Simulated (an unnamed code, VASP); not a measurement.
**ZnSnO3: VASP beside the unnamed code**

```
Zn Sn O
1.0
     2.68951    1.55279    4.76490
    -2.68951    1.55279    4.76490
     0.00000   -3.10558    4.76490
Zn Sn O
2 2 6
Direct
  0.36546 0.36546 0.36546
  0.63454 0.63454 0.63454
  0.14996 0.14996 0.14996
  0.85004 0.85004 0.85004
  0.04999 0.44576 0.75985
  0.75985 0.04999 0.44576
  0.44576 0.75985 0.04999
  0.95001 0.55424 0.24015
  0.55424 0.24015 0.95001
  0.24015 0.95001 0.55424
```

The cell comes from a database or a generator and needn't be the stable form of this composition.

Alike in both runs: task single point; functional PBEsol; k mesh 6 × 6 × 6; occupations gaussian, width 0.1 eV; no spin polarisation.

|  | VASP | unnamed code |
| --- | --- | --- |
| version | VASP 6.6.1 | unnamed code |
| potentials or method | VASP PAW PBE potentials, release 64 (Zn, Sn_d, O) | scalar-relativistic, plane waves, PAW |
| plane-wave cutoff (eV) | 520 | 420 |
| valence electrons in the cell | 88 | 88 |

```csv
,VASP,unnamed code,unnamed code less VASP
gap on the k mesh at the Fermi level (eV),1.20,1.22,+0.020
least direct gap on the mesh (eV),1.27,1.29,+0.020
pressure (GPa),-6.3,-6.9,-0.66
largest component of the traceless stress (GPa),0.46,0.60,+0.143
rms of the force components (eV/Å),0.028,0.037,+0.0087
```

Atom by atom the forces differ by 0.012 eV/Å (rms over components). With one functional, cell and mesh, what is left measures potentials, basis and numerics.

Caveats: the PAW data sets were made with another functional, which shifts forces and pressure a little (VASP); spin-orbit coupling is left out, which moves the levels of the heavy elements. A k mesh can miss the band edges. Expect the measured gap to be larger: semilocal functionals such as PBEsol lack the derivative discontinuity.

Cost of the runs:

|  | VASP | unnamed code |
| --- | --- | --- |
| wall time | not given | 4 s |
| run on | 1 core | 4 threads |
| processor | AMD EPYC 9R45 (Zen 5) | Arm Neoverse V2 |
| launch command | `mpirun -np 1 vasp_std > vasp.out` | `dft run input.yaml --threads 4 --pin off --max-ram 8192MiB --backend cpu --events-out ev --progress --plain --runs-dir out` |

Each time is that of a single run on a host shared with other jobs, which can slow it. A time includes anything else that the run computed. The unnamed code was a development build.
